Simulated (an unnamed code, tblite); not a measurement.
# Nb₂O₅ with GFN1-xTB from a Python script

These are simulated results from tblite 0.8.0, not measurements. The cell began as a database structure and was relaxed with r2SCAN in plane waves (unnamed code). All runs are without spin polarisation.

The symmetry is C2/m (No. 12, monoclinic); a = 12.895 Å, b = 3.824 Å, c = 3.983 Å, β = 90.7° in the conventional setting, 14.03 Å³ an atom. Nb has 6 O at 1.77–2.21 Å; O has 2 Nb at 1.77–2.21 Å; O has 2 Nb at 1.90 Å; O has 3 Nb at 1.99–2.20 Å.

tblite solves periodic systems at the zone centre alone, so the script builds a cluster of 1×3×3 conventional cells (126 atoms), which folds in a coarse mesh of k points.

Input script:

```python
import json
from ase import Atoms
from ase.build import make_supercell
from ase.units import Bohr, GPa, Hartree
from tblite.interface import Calculator

atoms = Atoms(['Nb', 'Nb', 'O', 'O', 'O', 'O', 'O'],
              cell=[[6.44729696, -1.91192697, 0.00766652], [6.44729696, 1.91192697, 0.00766652], [-0.05357196, 0.0, 3.98225648]],
              scaled_positions=[[0.853649336, 0.853649336, 0.933485671], [0.146350664, 0.146350664, 0.066514329], [0.851222692, 0.851222692, 0.487936111], [0.148777308, 0.148777308, 0.512063889], [0.0, 0.0, 0.0], [0.684788119, 0.684788119, 0.003992945], [0.315211881, 0.315211881, 0.996007055]],
              pbc=True)
cluster = make_supercell(atoms, [[1, 1, 0], [-3, 3, 0], [0, 0, 3]])
calc = Calculator('GFN1-xTB', cluster.numbers, cluster.positions / Bohr, lattice=cluster.cell[:] / Bohr, periodic=cluster.pbc)
calc.set('temperature', 0.02 / Hartree)
calc.set('max-iter', 150)
res = calc.singlepoint()
levels = res.get('orbital-energies') * Hartree
nv = round(res.get('orbital-occupations').sum() / 2)
cells = len(cluster) // len(atoms)
out = {'energy_per_cell': res.get('energy') * Hartree / cells, 'homo': levels[nv - 1], 'lumo': levels[nv],
       'stress': (-res.get('virial') * Hartree / cluster.get_volume() / GPa).tolist(), 'charges': res.get('charges')[:len(atoms)].tolist(), 'electrons': 2 * nv / cells}
json.dump(out, open('results.json', 'w'))
for key, value in out.items():
    print(key, value)
```

Command: `python run.py`.

Output:

```
------------------------------------------------------------
  cycle        total energy    energy error   density error
------------------------------------------------------------
      1     -364.6900176357  -3.6524023E+02   1.5343815E+00
      2      55.41325098757   4.2010327E+02   3.4020878E+00
      3     -462.3426650462  -5.1775592E+02   8.0632134E-01
      4     -483.5837753487  -2.1241110E+01   3.8072435E-01
      5     -488.3982798055  -4.8145045E+00   2.3035399E-01
      6     -490.7679703496  -2.3696905E+00   9.8889806E-02
      7     -491.3110309712  -5.4306062E-01   1.6871554E-02
      8     -491.3068817102   4.1492610E-03   1.8961862E-02
      9     -491.3132102785  -6.3285684E-03   1.5518197E-02
     10     -491.3260654620  -1.2855183E-02   8.2710734E-04
     11     -491.3260532923   1.2169731E-05   9.6850603E-04
     12     -491.3260901967  -3.6904470E-05   7.9452098E-04
     13     -491.3261031802  -1.2983427E-05   5.7636840E-04
     14     -491.3261117716  -8.5914641E-06   3.6719403E-04
     15     -491.3261162264  -4.4547993E-06   1.8165145E-04
     16     -491.3261175776  -1.3511874E-06   5.0613779E-05
     17     -491.3261176718  -9.4147538E-08   2.5875031E-05
     18     -491.3261176495   2.2285803E-08   3.4517897E-05
     19     -491.3261176914  -4.1947658E-08   1.2989147E-05
------------------------------------------------------------

energy_per_cell -742.7591473530774
homo -16.899812194468492
lumo -15.96867528421234
stress [[-5.504492245218327, 1.0651274545127601e-06, 0.16984175559890316], [1.065127454468776e-06, -5.510636735415722, 7.815879135029805e-09], [0.16984175559890316, 7.815879055080815e-09, -2.1208595730638695]]
charges [0.8451734894952811, 0.8453038000971862, -0.3309994603792905, -0.3310078525170552, -0.3315154521080752, -0.34847406533393177, -0.3484466122977563]
electrons 40.0
```

The cycle table is in hartree for the whole cluster, and the lines after it are in eV (the energy for one cell). The printed stress is in GPa and positive in compression, and the pressure is its mean diagonal.

GFN1-xTB gives a gap of 0.93 eV. On the same cell, plane-wave PBE (unnamed code, 8×8×6 k points and the special points) gives a gap of 2.33 eV and r2SCAN a gap of 2.73 eV; on shared hosts these took about 29 and 61 core-seconds on the 7-atom cell. Semilocal gaps usually lie below measured ones. xTB was fitted to molecules, so gaps, charges and pressures of solids can be far off, and the gap also depends on the size of the cluster.

The same script was run on cells scaled at fixed shape and fractional coordinates:

```tsv
volume (Å³/atom)	energy (meV/atom)	pressure (GPa, positive in compression)	gap (eV)
12.34	18.1	9.63	1.06
13.18	-9.1	1.28	0.99
14.03	0.0	-4.38	0.93
14.87	33.8	-8.26	0.89
15.71	84.7	-10.96	0.85
```

A Birch-Murnaghan fit puts the minimum at 13.35 Å³/atom, 4.8 % below the given cell, with a bulk modulus of 100 GPa at fixed shape.

xTB was fitted mostly to molecules, and a small cluster samples few k points, so gaps, pressures and kinks along a curve can be far from a solid's.

Spin-orbit coupling is left out.
